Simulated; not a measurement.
**I vacancy in LaI**

Computed with a plane-wave PAW code (scalar-relativistic, PAW set soft_2): PBE, no spin polarisation, 420 eV cutoff, k-mesh 2×2×2 shifted by half a step.

The relaxed host crystal (no gap at this level of theory):

```
CELL_PARAMETERS angstrom
3.98651 0.00000 0.00000
-1.99325 3.45242 0.00000
0.00000 0.00000 9.67859
ATOMIC_POSITIONS crystal
La 0.00000 0.00000 0.00000
La 0.00000 0.00000 0.50000
I 0.33333 0.66667 0.25000
I 0.66667 0.33333 0.75000
```

Supercell of 32 atoms, rows of the matrix [[-1,2,0],[3,2,0],[-1,-2,-1]] times the cell vectors; I vacancy at (0.333, 0.667, 0.250) in fractions of the cell above. Atoms are relaxed at the host's cell, from a start shaken by 0.03 Å near the defect.

Problem. How does the lattice relax around the defect?

Solution. Distances from the empty I site (Å), by shell of the perfect crystal:

```
shell  perfect crystal    relaxed, charge 0
 6 La             3.34                 3.28
  6 I             3.99  3.96 (3.94 to 3.98)
```

```json
{"charge": "0", "gap of the cell on the mesh (eV)": "0.00"}
```

Formation energy of the neutral defect: 3.28 eV, taking atoms from and to the elements' standard states (no corrections for gases), so it belongs to those chemical potentials alone.

Caveats: small supercell, so energies and levels can be off by tenths of an eV; one random start near the defect, so other minima are possible.

Wall-clock times, where recorded: PBE cell relaxation (4 atoms), 8.4 s; PBE single point (32 atoms), 13 s; PBE relaxation (31 atoms), 1.7 min. They ran on 8 threads of Intel Xeon Platinum 8259CL (Skylake/Cascade Lake). This isn't a like-for-like benchmark. The machines were shared with other jobs. The program was a development build.
